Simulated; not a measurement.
Working through a single point from an input typed as a dict of ZrAu₂, space group I4/mmm

Program: the DFT code, driven from Python.

The cells in order, each with its output:

In [1]:
```python
import dft
import numpy as np
```

In [2]:
```python
config = {
    "crystal": {
        "lattice": [
            [-1.785221, 1.785221, 4.41547],
            [1.785221, -1.785221, 4.41547],
            [1.785221, 1.785221, -4.41547],
        ],
        "atoms": [
            {"symbol": "Zr", "position": [0.0, 0.0, 0.0]},
            {"symbol": "Au", "position": [0.668318, 0.668318, 0.0]},
            {"symbol": "Au", "position": [0.331682, 0.331682, 0.0]},
        ],
    },
    "kpoints": {"mp_grid": {"grid": [9, 9, 9]}},
    "hamiltonian": {"xc": "pbe"},
    "scf": {"occupations": {"method": "cold", "width": 0.15}},
    "basis": {"ecutwfc": "18 Ha"},
    "output": {"forces": True},
}
```

In [3]:
```python
result = dft.Session.from_dict(config).plan().execute()
data = result.report
```

In [4]:
```python
data["n_kpoints"], data["n_symmetry_ops"], data["n_pw"]
```
Out [4]:
```text
(75, 16, 1371)
```

In [5]:
```python
n_atoms = len(data["lattice"]["sites"])
print("F =", round(data["free_energy_ev"], 4), "eV for", n_atoms, "atoms")
print("E(sigma -> 0) =", round(data["energy_sigma0_ev"], 4), "eV, TS =", round(data["entropy_ts_ev"], 5), "eV")
print("closed by", data["closed_by"], "after", data["n_iterations"], "iterations")

# forces in eV per angstrom
forces = np.array(data["forces_ev_ang"])
norms = np.linalg.norm(forces, axis=1)
print("largest force {:.4f} eV/A on atom {}".format(norms.max(), norms.argmax()))
print(np.array2string(forces, precision=4, suppress_small=True))
```
```text
F = -30484.3067 eV for 3 atoms
E(sigma -> 0) = -30484.3057 eV, TS = 0.0029 eV
closed by deck_thresholds after 6 iterations
largest force 0.0126 eV/A on atom 2
[[ 0.      0.     -0.    ]
 [ 0.      0.     -0.0126]
 [ 0.     -0.      0.0126]]
```

In [6]:
```python
print("doubts on the final state:", data["published_state_doubts"] or "none")
print("warnings:", sorted({n["data"]["kind"] for n in result.notices if n["data"].get("severity") in ("warning", "doubt")}) or "none")
```
```text
doubts on the final state: none
warnings: none
```

In [7]:
```python
terms = data["components"]
{name: round(terms[name], 3) for name in ("e_kinetic", "e_hartree", "e_xc", "e_local", "e_nonlocal")}
```
Out [7]:
```text
{'e_kinetic': 1541.807,
 'e_hartree': 1843.04,
 'e_xc': -620.14,
 'e_local': -4467.542,
 'e_nonlocal': 221.356}
```

Notes:
- Total energies depend on the potentials; only differences at equal settings carry meaning. A total without «per atom» is that of the cell as typed.
- Spin is left out of this run.
- The energy terms are those on the plane-wave grid, with the one-centre PAW part apart; the terms shown are only some of the summands, so they needn't add up to F.
- For a metal this k-point mesh is coarse: on a finer one energies can move by several to tens of meV an atom and pressures by half a GPa or more, differences at one mesh by less.
- Spin-orbit coupling, which matters for elements this heavy, is left out.
- This cell is a computed structure, which may not be the phase found in nature.
- Run time: 2.8 s on 1 thread of Intel(R) Xeon(R) 6975P-C (Granite Rapids) (shared host), peak memory 0.49 GiB.

(Lines on the test bed's own set-up are left out of the output.)
